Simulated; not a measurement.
H2O on a (111) slab of InSb (F-43m (No. 216)), 4 planes, outer planes In (top) and Sb (bottom), 1 a cell of 74.2 Å², relaxed and still whole (its atoms last):

```
CELL_PARAMETERS angstrom
9.25864 0.00000 0.00000
-4.62932 8.01822 0.00000
0.00000 0.00000 23.33098
ATOMIC_POSITIONS crystal
Sb 0.50000 0.00000 0.34289
Sb 0.50000 0.50000 0.34289
Sb 0.00000 0.00000 0.34289
Sb 0.00000 0.50000 0.34289
In 0.16667 0.83333 0.38339
In 0.16667 0.33333 0.38339
In 0.66667 0.83333 0.38339
In 0.66667 0.33333 0.38339
Sb 0.67737 0.86516 0.50903
Sb 0.68197 0.31229 0.51045
Sb 0.16121 0.82913 0.51204
Sb 0.12669 0.30856 0.51021
In 0.33466 0.65269 0.52539
In 0.33916 0.17831 0.52733
In 0.80953 0.65469 0.52898
In 0.82816 0.16198 0.58827
O 0.86504 0.73988 0.63453
H 0.83546 0.82750 0.63519
H 0.98667 0.80033 0.63106
```

Method: DFT PBE+D3(BJ), scalar-relativistic, plane waves, PAW. Settings: cutoff 420 eV, Γ-centred mesh 3×3×1 on the computed 19-atom cell, Gaussian smearing of 0.10 eV; no spin polarisation. A dipole correction removes the field between periodic images along c.

It binds with 0.55 eV a molecule against the clean slab and the free molecule (no zero-point or thermal terms); its shortest contact is O–In 2.56 Å. Take first-order desorption with no barrier to adsorption, no reaction on the face and an assumed prefactor of 10^13 s⁻¹.

Q: How long does a molecule stay at 400 K?

A: τ = ν⁻¹·exp(E/k_BT) with k_BT = 0.0345 eV: E/k_BT = 16.0, so τ ≈ 9×10^-7 s. At about one hit a site a second (10⁻⁶ mbar) the coverage is near τ × 1 s⁻¹, so a layer needs roughly 1×10^0 mbar.

Q: Where does its peak lie in a desorption experiment heated at 1 K/s?

A: The peak obeys E/(k_B·T_p²) = (ν/β)·exp(−E/k_BT_p). Solving gives T_p ≈ 201 K (E/k_BT_p = 31.8). An error of 0.1 eV in E moves it by about 37 K, and larger molecules have larger prefactors, which lowers it.

Q: Is this physisorption or chemisorption?

A: The tightest contact, O–In 2.56 Å, is 1.23 times the sum of covalent radii, and deformation and lateral interaction add up to -0.12 eV; about 0.02 e cross the plane between them. It lies between the two: closer or more distorted than a van der Waals contact, longer than a covalent bond.

The clean reference is an ideal cut relaxed in this small cell. Real faces with dangling bonds reconstruct or are passivated, and a lower clean face would weaken the binding, shorten τ and lower T_p.

Cost: 7 runs of about 2.6 core-hours in all, on Arm Neoverse V2 (shared hosts).